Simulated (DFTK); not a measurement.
**TaRu: equation of state with PBEsol**

TaRu:

```
Ta Ru
1.0
     3.18700    0.00000    0.00000
     0.00000    3.18700    0.00000
     0.00000    0.00000    3.18700
Ta Ru
1 1
Direct
  0.50000 0.50000 0.50000
  0.00000 0.00000 0.00000
```

```json
{
 "Program": "DFTK 0.8.2",
 "Task": "equation of state",
 "Functional": "PBEsol",
 "Potentials or basis": "dojo.nc.sr.pbesol.v0_4_1.standard.upf (PBEsol)",
 "Cutoff": "1143 eV",
 "k mesh": "8 × 8 × 8",
 "Occupations": "fermi-dirac, width 0.05 eV",
 "Spin": "no spin polarisation"
}
```

The equilibrium volume is 15.51 Å³/atom and the bulk modulus is 271 GPa. The pressure derivative of the bulk modulus is 4.4.

Energy against volume, from the lowest point:
| volume (Å³/atom) | energy (meV/atom) |
| --- | --- |
| 15.214 | 5.07 |
| 15.538 | 0.00 |
| 15.861 | 6.29 |
| 16.185 | 22.73 |
| 16.509 | 48.27 |
| 16.833 | 81.93 |
| 17.156 | 122.87 |

It took 14 min on 1 thread of Intel(R) Xeon(R) Processor @ 2.70GHz, on a shared host, peak memory 1.9 GiB.

The run has no spin-orbit coupling, so splittings on Ta are missing.
